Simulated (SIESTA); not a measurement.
Crystal: TaF3.

```
Ta F
1.0
     3.90120    0.00000    0.00000
     0.00000    3.90120    0.00000
     0.00000    0.00000    3.90120
Ta F
1 3
Direct
  0.00000 0.00000 0.00000
  0.00000 0.00000 0.50000
  0.00000 0.50000 0.00000
  0.50000 0.00000 0.00000
```

```yaml
Program: SIESTA 5.4.2
Task: relaxation of cell and atoms
Functional: PBE
Potentials_or_basis: PseudoDojo 0.4 standard (PBE files)
Basis: DZP (energy shift 0.003 Ry; two zetas on semicore shells)
Grid_cutoff: 800 Ry
Energy_shift: 0.003 Ry
k_mesh: 5 × 5 × 5
Occupations: fermi-dirac, width 0.05 eV
Spin: no spin polarisation
```

At the start: pressure 28.9 GPa; volume 14.84 Å³/atom.

Q: Where does the relaxation end?

A: Over 5 steps the energy falls by 226.0 meV/atom and the volume is 17.80 Å³/atom (+20.0 %); space group Pm-3m (No. 221, to 0.05 Å).

The path:
| step | energy change (eV) | largest force (eV/Å) | pressure (GPa) | volume (Å³) |
| --- | --- | --- | --- | --- |
| 1 | 0.0000 | 0.0000 | 28.94 | 59.37 |
| 2 | -0.2781 | 0.0000 | 22.81 | 61.10 |
| 3 | -0.8835 | 0.0000 | 3.44 | 69.12 |
| 4 | -0.9036 | 0.0000 | 0.52 | 70.89 |
| 5 | -0.9039 | 0.0000 | 0.03 | 71.22 |

Final structure:
```yaml
crystal:
  lattice:
    - [4.14509, 0.00000, 0.00000]
    - [0.00000, 4.14509, 0.00000]
    - [0.00000, 0.00000, 4.14509]
  atoms:
    - { symbol: Ta, position: [0.00000, 0.00000, 0.00000] }
    - { symbol: F, position: [0.00000, 0.00000, 0.50000] }
    - { symbol: F, position: [0.00000, 0.50000, 0.00000] }
    - { symbol: F, position: [0.50000, 0.00000, 0.00000] }
```

Caveat: short orbitals over semicore shells can move pressures by several GPa; the volume moved by over 15 %; the basis of atomic orbitals isn't converged, which shifts pressures, moduli and gaps.

Run time: the PBE cell relaxation behind this (4 atoms in its input) took 3.7 min of wall time on one thread of Intel Xeon Platinum 8259CL (Skylake/Cascade Lake). The host was shared with other jobs, which can slow a run.
